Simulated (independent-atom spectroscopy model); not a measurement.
**X-ray fluorescence of Li₂GeTeO₆**

Material: Li₂GeTeO₆, density 4.985 g/cm³ (from a cell in the Crystallography Open Database). Simulated primary fluorescence of a thick homogeneous sample (Sherman equation, xraylib cascade cross sections); no secondary enhancement or detector response. Only a fixed set of main lines is modelled (Kα, Kβ; from Sc Lℓ, Lη, Lα, Lβ1-4,6,15, Lγ1-3; from Gd Mα and Mβ, which are rough), and Siegbahn partners within 80 eV are merged at their weighted mean. Lines under 1 keV or 0.3 % are left out.

Input settings:

```yaml
task: "xrf"
elements: ["Li", "Ge", "Te", "O"]
counts: [2, 1, 1, 6]
density: 4.985   # g/cm^3
photon_energy: 17.479   # keV
incidence_angle: 90   # deg
take_off_angle: 30   # deg
```

Conditions: 17.479 keV photons, incidence 90°, take-off 30° from the surface.

```csv
energy (keV),assignment,relative intensity,depth (μm)
3.768,"Te Lα1,2",1.6,3.0
4.029,Te Lβ1,1.1,3.6
4.101,"Te Lβ3,4",0.81,3.8
9.876,"Ge Kα1,2",100.0,11
10.980,"Ge Kβ1,3",18.1,14
11.101,Ge Kβ2,0.40,15
```

The depth is the 1/e sampling depth of each line in this geometry.

Problem. How do the shares of the listed intensity compare with the atomic fractions?

Solution. Ge: 97.1 % of the intensity, 10.0 % of the atoms; Te: 2.9 % of the intensity, 10.0 % of the atoms. Excitation, fluorescence yield and absorption in the matrix differ from line to line. No peak is listed for Li, O (not excited, outside the range or under the cut).
